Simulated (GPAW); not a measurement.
**HoAs in GPAW: convergence with convergence criteria**

HoAs:

```
CELL_PARAMETERS angstrom
0.00000 2.88450 2.88450
2.88450 0.00000 2.88450
2.88450 2.88450 0.00000
ATOMIC_POSITIONS crystal
Ho 0.50000 0.50000 0.50000
As 0.00000 0.00000 0.00000
```

* Program: GPAW 26.7.0
* Task: convergence study
* Functional: LDA
* Potentials or basis: the program's PAW data sets (release 1.2.1) made for this functional
* Cutoff: 800 eV
* Basis: pw
* k mesh: 6 × 6 × 6
* Occupations: fermi-dirac, width 0.05 eV
* Spin: collinear spin, ferromagnetic start
* Starting moments: [4.0, 0.0] μB

These are the settings of the first run; the series varies convergence criteria, with any setting tied to it.

Hardware: 1 thread of Arm Neoverse V2, on a shared host.

Problem. The values tried are density=0.001 energy=0.01 eigenstates=0.0001, default, density=1e-05 energy=1e-05, density=1e-05 forces=0.0001, density=1e-06 energy=1e-06 eigenstates=1e-10, loosest first. From which on does the pressure stay within 0.1 GPa of the tightest run that finished?

Solution. From default on.

| convergence criteria | energy less the tightest run, at zero smearing (meV/atom) | pressure (GPa) | SCF cycles | CPU time (s) | peak memory (GiB) |
| --- | --- | --- | --- | --- | --- |
| density=0.001 energy=0.01 eigenstates=0.0001 | 0.01 | -3.16 | 9 | 35 | 0.23 |
| default | 0.00 | -2.97 | 13 | 51 | 0.23 |
| density=1e-05 energy=1e-05 | 0.00 | -2.98 | 15 | 56 | 0.23 |
| density=1e-05 forces=0.0001 | 0.00 | -2.97 | 16 | 58 | 0.23 |
| density=1e-06 energy=1e-06 eigenstates=1e-10 | 0.00 | -2.97 | 18 | 66 | 0.23 |

Against the tightest run, the energy stays within 1 meV/atom from density=0.001 energy=0.01 eigenstates=0.0001 on. The tightest run that finished is the yardstick and may itself not be fully converged.

Caveat, for the tightest run too: one-centre terms of the f shell are cut off; the magnetic or orbital state may not be the lowest. The state reached can hang on the start; a lower one may exist.
